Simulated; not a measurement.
**NbTe2: further runs on the relaxed cell**

One table from this session's results is given with a row withheld; the runs are named, their logs left out.

Computed with an electronic-structure code (DFT PBE+D3(BJ), scalar-relativistic, plane waves, PAW, unless a step's input says otherwise).

1 further run of the same task is left out (set aside as unsound or not needed).

## The starting structure

The structure is monoclinic, space group C2/m (No. 12). Conventional cell: a = 14.384 Å, b = 3.604 Å, c = 9.217 Å, α = 90.00°, β = 109.46°, γ = 90.00°. Around Nb (site symmetry m) lie 6 Te at 2.67 to 2.89 Å. Around Nb (site symmetry 2/m) lie 6 Te at 2.82 to 2.87 Å. Te (site symmetry m) is surrounded by 3 Nb at 2.84 to 2.89 Å. Around Te (site symmetry m) lie 3 Nb at 2.74 to 2.87 Å. Te (site symmetry m) has 3 Nb at 2.67 to 2.82 Å as nearest neighbours.

Structure file:

```
Nb Te
1.0
     7.19170   -1.80221    0.05039
     7.19170    1.80221    0.05039
    -3.13158    0.00000    8.66819
Nb Te
3 6
Direct
  0.36296 0.36296 0.71174
  0.63704 0.63704 0.28826
  0.00000 0.00000 0.00000
  0.70141 0.70141 0.62058
  0.29859 0.29859 0.37942
  0.99934 0.99934 0.31119
  0.00066 0.00066 0.68881
  0.34782 0.34782 0.99308
  0.65218 0.65218 0.00692
```

This cell was relaxed beforehand with the same method: volume 25.03 Å³/atom, gap on the mesh none (metal).

The first run:

Input file input.yaml:

```yaml
crystal:
  lattice:
    - [7.1917016883, -1.8022097457, 0.0503897753]
    - [7.1917016883, 1.8022097457, 0.0503897753]
    - [-3.1315807513, 0.0, 8.6681912592]
  atoms:
    - { symbol: Nb, position: [0.3629641494, 0.3629641494, 0.7117391278] }
    - { symbol: Nb, position: [0.6370358506, 0.6370358506, 0.2882608722] }
    - { symbol: Nb, position: [0.0, 0.0, 0.0] }
    - { symbol: Te, position: [0.7014148153, 0.7014148153, 0.6205813168] }
    - { symbol: Te, position: [0.2985851847, 0.2985851847, 0.3794186832] }
    - { symbol: Te, position: [-0.0006563224, -0.0006563224, 0.3111900737] }
    - { symbol: Te, position: [1.0006563224, 1.0006563224, 0.6888099263] }
    - { symbol: Te, position: [0.347819097, 0.347819097, 0.9930794852] }
    - { symbol: Te, position: [0.652180903, 0.652180903, 0.0069205148] }
basis:
  ecutwfc: 420
kpoints:
  mp_grid: { grid: [10, 10, 4] }
hamiltonian:
  xc: pbesol
scf:
  occupations: { method: gaussian, width: 0.1 }
output:
  forces: true
  stress: true
  eigenvalues: true
relax:
  adjacent_minimum: "off"
  f_tol: 0.005
  max_steps: 50
  cell: { stress_tol: 0.05 }
```

On the command line:

```sh
$ dft run input.yaml --threads 8 --pin off --max-ram 22528MiB --backend cpu --events-out ev --progress --plain --runs-dir out
```

Among the steps run: The cell under PBEsol; Relaxing with PBE; Relaxing with LDA; The cell under r2SCAN.

One of the session's tables, all rows but one given; the rest of the session is left out.

It belongs to the step «Relaxed cells side by side». 

```
functional  a (Å)  b (Å)  c (Å)  volume (Å³/atom)
PBE+D3(BJ)  7.414  7.414  9.217             25.03
    PBEsol  7.479  7.479  9.301             25.35
       PBE  7.802  7.802  9.672             27.59
       LDA      ?      ?      ?                 ?
    r2SCAN  7.768  7.768  9.624             27.67
```

Q: Estimate the row for LDA from the others.

As computed: a (Å): 7.386; b (Å): 7.386; c (Å): 9.202; volume (Å³/atom): 24.71. In the column «a (Å)» it is the lowest.

Wall times with 9 atoms in the input, where recorded: PBEsol cell relaxation, 52 s; LDA cell relaxation, 56 s; PBE cell relaxation, 67 s; PBE+D3(BJ) cell relaxation, 97 s; r2SCAN cell relaxation, 1.8 min. They ran on 8 threads of AMD EPYC 9R45 (Zen 5) or Intel Xeon 6975P-C (Granite Rapids). Each time covers all that its run computed. The hosts were shared, so the times are rough. The program was a development build.
